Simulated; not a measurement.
MnRh: the effect of functional

Crystal: MnRh.

```
CELL_PARAMETERS angstrom
2.98186 0.00000 0.00000
0.00000 2.98186 0.00000
0.00000 0.00000 2.98186
ATOMIC_POSITIONS crystal
Rh 0.50000 0.50000 0.50000
Mn 0.00000 0.00000 0.00000
```

The cell isn't the ideal one: volume scaled by 0.94.

Alike in all runs:

```yaml
Program: an electronic-structure code
Task: single point
Potentials_or_basis: all-electron LAPW, scalar-relativistic
Cutoff: 290 eV (chosen from the basis error)
Basis_error_allowed: 0.001 eV/atom
k_mesh: 9 × 9 × 9
Occupations: fermi-dirac, width 0.05 eV
Spin: collinear spin, ferromagnetic start
Starting_moments: "[0.6, 4.0] μB"
```

One run gave: pressure 8.6 GPa; moment 4.10 μB. Which functional did it use?
A. PBEsol
B. LDA
C. r2SCAN

C.

```tsv
functional	pressure (GPa)	moment (μB)
LDA	-6.2	3.97
PBEsol	1.2	4.03
r2SCAN	8.6	4.10
```

Cost: 3 timed runs behind this (inputs of 2 atoms) needed 12 to 30 s of wall time each, on 2 threads of Intel Xeon Platinum 8375C (Ice Lake). The hosts were shared, so the times are rough. The program was a development build.
